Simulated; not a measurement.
# Cobalt, hcp under RPBE: from relaxation to bulk modulus

Aim: take cobalt in the hcp structure, relax it, solve it on a dense k-mesh, switch on spin-orbit coupling, then scale the cell to 7 volumes from 88 to 112 % of the relaxed one and try a fit of the equation of state. The start is antiferromagnetic (alternate layers). The k-meshes are 14×14×8 for the relaxation; 23×23×13 for the dense run; 14×14×8 for spin-orbit coupling; 23×23×13 for the volumes. The starting cell is the deposited one, from the Crystallography Open Database.

Program: an electronic-structure code. Level of theory: DFT RPBE, plane waves (420 eV) with PAW, scalar-relativistic; the PAW data stem from PBE, with regenerated cores. These are calculated values, not measurements.

### Step 1. The starting structure

It takes space group P6_3/mmc (No. 194, hexagonal). Conventional cell: a = 2.507 Å, b = 2.507 Å, c = 4.069 Å, α = 90.00°, β = 90.00°, γ = 120.00°. Around Co (site symmetry -6m2) lie 12 Co at 2.50 to 2.51 Å.

Structure file:

```cif
data_structure
_symmetry_space_group_name_H-M 'P 1'
_symmetry_Int_Tables_number 1
_cell_length_a 2.5071
_cell_length_b 2.5071
_cell_length_c 4.0686
_cell_angle_alpha 90.000
_cell_angle_beta 90.000
_cell_angle_gamma 120.000
_cell_volume 22.15
loop_
_atom_site_label
_atom_site_type_symbol
_atom_site_fract_x
_atom_site_fract_y
_atom_site_fract_z
_atom_site_occupancy
Co1 Co 0.33333 0.66667 0.25000 1
Co2 Co 0.66667 0.33333 0.75000 1
```

The atoms start with moments of +1.7, -1.7 μB.

### Step 2. Relaxation of the cell

Input file input.yaml:

```yaml
crystal:
  lattice:
    - [2.5070990085, 0.0, 0.0]
    - [-1.2535495042, 2.1712114311, 0.0]
    - [0.0, 0.0, 4.0686]
  atoms:
    - { symbol: Co, position: [0.3333333333, 0.6666666667, 0.25], spin: 1.7 }
    - { symbol: Co, position: [0.6666666667, 0.3333333333, 0.75], spin: -1.7 }
hamiltonian:
  xc: rpbe
  pseudopotentials:
    kind: paw
    paw:
      Co: "pseudopotentials/Co.paw"
basis:
  ecutwfc: 420
  fft_grid_basis: typed
kpoints:
  mp_grid: { grid: [14, 14, 8], shift: [0, 0, 0] }
magnetization:
  spin_polarized: true
scf:
  occupations: { method: fermi_dirac, width: 0.05 }
relax:
  max_steps: 60
  f_tol: 0.01
  cell: {}
```

Further steps of the session: Dense single point; A two-component run at the same geometry; Equation of state: 88 %; Equation of state: 92 %; Equation of state: 96 %; Equation of state: 100 %; Equation of state: 104 %; Equation of state: 108 %; Equation of state: 112 %.

What does the calculation give? Wanted: space group; conventional cell; volume; shortest distance; gap on the mesh; magnetic state; magnetic state with spin-orbit coupling; V₀, B₀, B₀′.

The runs gave:

```
                               quantity                                   value
         space group (spins left aside)                      P6_3/mmc (No. 194)
                      conventional cell  a = 2.519 Å, c = 4.069 Å (c/a = 1.615)
                                 volume                          11.183 Å³/atom
                      shortest distance                                 2.501 Å
            against the measured volume                 +1.0 % (11.074 Å³/atom)
                        gap on the mesh            none (levels filled in part)
                         magnetic state   ferromagnetic, up to 1.73 μB per atom
magnetic state with spin-orbit coupling   ferromagnetic, up to 1.67 μB per atom
                            V₀, B₀, B₀′            11.161 Å³/atom, 192 GPa, 5.0
```

What this shows: The relaxed volume lies 1.0 % above the deposited cell. Zero-point motion and any thermal expansion in the deposited cell, which the calculation lacks, would widen the miss. It ends ferromagnetic, with up to 1.73 μB per atom. That is not the order it started in. Levels at the Fermi energy are filled in part, as in a metal. The largest spin moment is 1.67 μB in the spin-orbit run and 1.73 μB without; mesh and site projection of the two kinds of run can differ, so the change can't be laid on spin-orbit coupling. The total energy of the spin-orbit run lies -0.25 eV/atom from the scalar one, but the two kinds of run don't share a zero of energy: only differences within one kind count. B₀ comes out at 192 GPa; letting shape and positions relax at each volume could only lower it.

Cost: 10 timed runs behind this (inputs of 2 atoms) needed 12 to 39 s of wall time each (median 13 s), on 4 threads (processor not recorded). Of these: RPBE equation of state (7 runs), 12 to 14 s each; RPBE relaxation, 39 s. This isn't a like-for-like benchmark. The program was a development build.
